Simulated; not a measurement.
# Br (Cmce): settings compared, part 2 of 2

## 4. Band structure, HSEsol

input.yaml

```yaml
crystal:
  lattice:
    - [3.36325, -2.32255, 0.0]
    - [3.36325, 2.32255, 0.0]
    - [0.0, 0.0, 8.7023]
  atoms:
    - { symbol: Br, position: [0.3651, 0.6349, 0.3901] }
    - { symbol: Br, position: [0.1349, 0.8651, 0.8901] }
    - { symbol: Br, position: [0.6349, 0.3651, 0.6099] }
    - { symbol: Br, position: [0.8651, 0.1349, 0.1099] }
hamiltonian:
  xc:
    exchange: hjs_pbesol
    correlation: pbesol
    exx: { coeff: 0.25, omega: 0.207 }
  pseudopotentials: { kind: paw }
kpoints:
  mp_grid: { grid: [4, 4, 2] }
  band_path:
    path:
      - [[0.0, 0.0, 0.0], [0.3692207505, -0.3692207505, 0.0], [0.0, -0.5, 0.0], [0.0, -0.5, -0.5], [0.3692207505, -0.3692207505, -0.5], [0.0, 0.0, -0.5], [0.0, 0.0, 0.0], [-0.5, -0.5, 0.0], [-0.3692207505, -0.6307792495, 0.0], [-0.3692207505, -0.6307792495, -0.5], [-0.5, -0.5, -0.5], [-0.5, -0.5, 0.0]]
      - [[0.0, 0.0, -0.5], [-0.5, -0.5, -0.5]]
    npoints: 4
scf:
  occupations: { method: fermi_dirac, width: 0.05 }
  n_extra_bands: 10
output:
  forces: true
  stress: true
  eigenvalues: true
  fatbands: false
```

Potentials or basis: built-in PAW.

The run is started by

```sh
dft run input.yaml --threads 2 --pin off --max-ram 5632MiB --backend cpu --events-out ev --progress --plain --runs-dir out
```

What it wrote:

```text
Warning: output.stress: scf.convergence.dr2_threshold = 1e-7 eV (the SCF's general default) is looser than the 4e-10 eV advised for a printed stress (1e-10 eV for each atom of the cell: 4). What an SCF threshold leaves in a stress goes as its square root, and in the free energy as the threshold itself, and one threshold admits the most on a small cell: of the crystals measured, under no hybrid functional and no lock of the moments, on runs that ended without the residual-converged pass, on stresses that held no estimate of that error, the worst erred by over 100 MPa in a component at 1e-7 eV an atom and by under 5 at 1e-10. Set scf.convergence.dr2_threshold to 4e-10 eV or tighter. The threshold is an SCF's pass mark: one that does not reach it within its budget of iterations ends unconverged, or closes short of it on a stop that the run arms, and scf.convergence.dr2_threshold's page says what that costs each kind of run
Warning: output.stress: scf.exx.energy_threshold = 1e-6 eV is looser than the 4e-8 eV advised for a stress under a hybrid functional (1e-8 eV for each atom of the cell: 4). Every SCF of the exchange loop can meet its threshold on dr2 while the loop round them stops early: no threshold on dr2 bounds what that leaves in the stress. Set scf.exx.energy_threshold to 4e-8 eV or tighter. The threshold is the loop's pass mark: a loop that does not reach it within its budget of cycles ends unconverged, and scf.exx.energy_threshold's page has the law
Warning: RAYON_NUM_THREADS=2 ignored (pool sized by the plan → 2); use --threads N
scf.n_extra_bands = 10 over 14 filled bands (N_el = 28.0): the run solves 24 bands
Engine: dft, x86_64-unknown-linux-gnu
Pseudopotentials: kind: paw
Pseudopotential: Br, paw, valence charge 7, recommended cutoff 420 eV (normal), Br.paw
Functional definition: unnamed
  parameter a_1 = 0.25
  parameter omega_1 = 0.207/angstrom
  exchange = pbe_x(mu = 0.12345679012345678) + (-a_1)*hjs_pbesol_x_sr(omega_1) + a_1*exact_x_sr(omega_1)
  correlation = pbe_c(beta = 0.046)
Crystal: 4 atoms, lattice volume = 135.953 Å³
Basis set: ecut = 420 eV, 2641 PW (Γ), exchange–correlation on 60×60×120 points (8 copies of the dense FFT grid, shifted against one another)
Bands: 24, of which v1, the nominal top of the filled ones, is band 14 counted from 1 (13 counted from 0)
Symmetry: 8 space group operations
Space group: Cmce (ITA 64), of the structure as read, at distance tolerance 5.1e-5 Å
k-points: 14 of 32
Non-local potential: Br, projectors of the file, l = 0: 2, l = 1: 2, l = 2: 2
PAW form: soft (Blöchl's): semilocal exchange-correlation on the pseudo side does not see the compensation charge
PAW frozen core: Br, regenerated for the run's functional, and the local potential with it (the file was generated under x = pbe(κ = 0.804, μ = 0.2195149727645171), c = pbe(β = 0.06672455060314922))
PAW one-centre angular grid: Br, 110 points (default); XC on 64 Gauss nodes
Initial density: superposition of atomic densities (neutral atoms: chi_scale 0, normalization atom), corrected by the library's trained network
[... 42 lines left out ...]
hybrid outer 3: dexx = +1.977e-10 eV, tail = 2.45e-11 eV, Δε = 1.54e-5 eV (about 6.24e-7 eV left of the loop's levels), ΔF = 1.64e-5 eV/Å (tail 1.28e-5)
NSCF: frozen V_eff on 50 k-points
hybrid SCF converged: 3 outer / 13 inner (+3 warm-up), last move |dexx| = 1.98e-10 eV, tail = 2.45e-11 eV
Stability not checked: this state was not tested for a lower state beside it, because the functional holds exact exchange (a hybrid, or Hartree-Fock), whose exchange loop this test does not read (fock_operator; see scf.lower_state_search)
Free energy (F): -11005.570177 eV
Frozen-core exchange: fock
Harris-Foulkes:  -11005.570177 eV  (|F-HF|=7.28e-12)
Internal energy: -11005.570177 eV  (E = F + TS)
E sigma→0 (E₀):  -11005.570177 eV
Fermi energy:    2.208000 eV
--- Per-component energies (eV) ---
  E_band       = -148.638084
  E_kinetic    = 525.355428
  E_local      = -943.976639  (includes V_loc(G=0)·N_el)
  E_nonlocal   = 281.362402
  E_hartree    = 239.388847
  E_xc         = -820.816963
  E_vxc        = -327.332367  (∫ρ·V_xc dr)
  E_exx        = -51.805880  (= α·E_x^exact, valence–valence)
  E_paw        = -9039.432258  (= ΣΔE_a)
  E_vpaw       = -59.212878  (= ΣTr[D̂ρ^β])
  E_aug_tail   = 0.000000  (compensation charges beyond the density's cutoff)
  E_ewald      = -1194.553381
  E_core_change = -1.091731  (= ΣΔE_core)
  E_smearing   = -0.000000  (= −TS)
  E_closure    = -0.000000  (closes the sum)
  Σ components = -11005.570177   (vs F -11005.570177, Δ=0.00e0)
--- Forces (eV/Å), atoms counted from 1 ---
  atom   1  Br     0.00000000     0.01420684    -0.11298934
  atom   2  Br     0.00000000    -0.01420684    -0.11298934
  atom   3  Br     0.00000000    -0.01420684     0.11298934
  atom   4  Br     0.00000000     0.01420684     0.11298934
  max |Σ_I F_I| component: 1.39e-17 eV/Å
--- Stress (GPa, compression-positive) ---
        0.101775       0.000000       0.000000
        0.000000      -0.698785       0.000000
        0.000000       0.000000      -0.622496
  P = ⅓ Tr σ = -0.4065 GPa (-4.065 kbar)
--- Band table (eV; the first three rows and the last of 14) ---
  k-point 0: bands = ["-16.5534", "-16.1942", "-13.4491", "-12.6815", "-4.3618", "-3.2474", "-1.6961", "-1.6649", "-1.2362", "-1.1927", "-0.3504", "0.2727", "0.5035", "0.5470", "3.7017", "4.5524", "7.6472", "8.3551", "9.0925", "10.7755", "10.8498", "11.0982", "12.2039", "12.4501"]
  k-point 1: bands = ["-16.3904", "-16.3904", "-13.0573", "-13.0573", "-3.8958", "-3.8958", "-1.4202", "-1.4202", "-1.2145", "-1.2145", "-0.2163", "-0.2163", "0.5250", "0.5250", "3.9348", "3.9348", "8.4331", "8.4331", "10.0527", "10.0527", "10.7707", "10.7707", "12.8254", "12.8254"]
  k-point 2: bands = ["-16.4205", "-16.1587", "-13.3410", "-12.8059", "-4.3868", "-3.5865", "-2.2720", "-2.1145", "-1.4978", "-1.4616", "0.0112", "0.2397", "0.3190", "0.4682", "3.8353", "4.4426", "8.7944", "9.0846", "9.9498", "10.1589", "10.7806", "11.5007", "12.2695", "13.1714"]
  k-point 13: bands = ["-16.1651", "-16.1651", "-12.9617", "-12.9617", "-3.9022", "-3.9022", "-3.0315", "-3.0315", "-1.8245", "-1.8245", "-0.3230", "-0.3230", "-0.0756", "-0.0756", "3.8321", "3.8321", "9.7713", "9.7713", "10.8567", "10.8567", "10.9384", "10.9384", "13.2751", "13.2751"]
```

Wall time 1.7 min (2 threads of Intel Xeon 6975P-C (Granite Rapids), shared host); peak memory 1.5 GiB.

Results:

* Free energy: -11005.5702 eV
* Pressure: -0.4 GPa
* Largest force: 0.114 eV/Å
* Band gap on the k mesh: 3.04 eV, indirect (least direct gap 3.15 eV)
* Band gap along the path: 3.03 eV, indirect (least direct gap 3.15 eV)

Forces in eV/Å, atoms in the order of the input:
```
Br   0.000  0.014 -0.113
Br   0.000 -0.014 -0.113
Br   0.000 -0.014  0.113
Br   0.000  0.014  0.113
```

Levels at the corners of the path, in eV from the valence-band top:
| point | band 10 | band 11 | band 12 | band 13 | band 14 | band 15 | band 16 | band 17 | band 18 | band 19 |
| --- | --- | --- | --- | --- | --- | --- | --- | --- | --- | --- |
| Γ | -1.85 | -1.01 | -0.39 | -0.16 | -0.11 | 3.04 | 3.89 | 6.99 | 7.69 | 8.43 |
| X | -2.70 | -1.30 | -0.92 | -0.32 | -0.10 | 3.26 | 3.54 | 8.96 | 9.52 | 9.94 |
| S | -2.22 | -0.85 | -0.85 | -0.29 | -0.29 | 3.70 | 3.70 | 8.17 | 8.17 | 10.35 |
| R | -2.29 | -0.62 | -0.62 | 0.00 | 0.00 | 3.47 | 3.47 | 8.50 | 8.50 | 9.71 |
| A | -2.98 | -0.64 | -0.64 | -0.51 | -0.51 | 3.40 | 3.40 | 9.51 | 9.51 | 10.05 |
| Z | -1.88 | -0.88 | -0.88 | -0.14 | -0.14 | 3.27 | 3.27 | 7.77 | 7.77 | 9.39 |
| Γ | -1.85 | -1.01 | -0.39 | -0.16 | -0.11 | 3.04 | 3.89 | 6.99 | 7.69 | 8.43 |
| Y | -2.56 | -1.51 | -1.24 | -0.44 | -0.09 | 3.11 | 3.52 | 8.36 | 8.63 | 8.79 |
| X1 | -2.70 | -1.30 | -0.92 | -0.32 | -0.10 | 3.26 | 3.54 | 8.96 | 9.52 | 9.94 |
| A1 | -2.98 | -0.64 | -0.64 | -0.51 | -0.51 | 3.40 | 3.40 | 9.51 | 9.51 | 10.05 |
| T | -2.49 | -0.98 | -0.98 | -0.74 | -0.74 | 3.17 | 3.17 | 9.11 | 9.11 | 10.20 |
| Y | -2.56 | -1.51 | -1.24 | -0.44 | -0.09 | 3.11 | 3.52 | 8.36 | 8.63 | 8.79 |
| Z | -1.88 | -0.88 | -0.88 | -0.14 | -0.14 | 3.27 | 3.27 | 7.77 | 7.77 | 9.39 |
| T | -2.49 | -0.98 | -0.98 | -0.74 | -0.74 | 3.17 | 3.17 | 9.11 | 9.11 | 10.20 |

Caveat: the PAW data sets come from PBE, with cores solved anew for the run's functional, which leaves a small shift of forces and pressure; the thresholds are loose for stress.

## 5. The runs side by side

| level | spin | k mesh | cutoff (eV) | points for each segment of the path | gap on the mesh (eV) | pressure (GPa) | largest force (eV/Å) |
| --- | --- | --- | --- | --- | --- | --- | --- |
| r2SCAN | SOC, no magnetisation | 5 × 5 × 3 | 500 | 14 | 2.15 | 0.8 | 0.63 |
| HSE03 | off | 4 × 4 × 2 | 420 | 4 | 2.86 | 0.9 | 0.24 |
| HSEsol | off | 4 × 4 × 2 | 420 | 4 | 3.04 | -0.4 | 0.11 |

Alike in all rows: task band structure; potentials or basis built-in PAW; cell as given; smearing fermi-dirac 0.05 eV.

The pressure there spans -0.4 GPa (HSEsol) to 0.9 GPa (HSE03); a positive pressure means that this level wants a larger cell, a negative one a smaller.

Caveats: the PAW data sets come from PBE, with cores solved anew for the run's functional, which leaves a small shift of forces and pressure; the thresholds are loose for stress (some runs); the k mesh misses the band edges, so the gap on the mesh is wider than the one along the path (some runs).

Absolute energies hang on the potentials; compare differences alone.
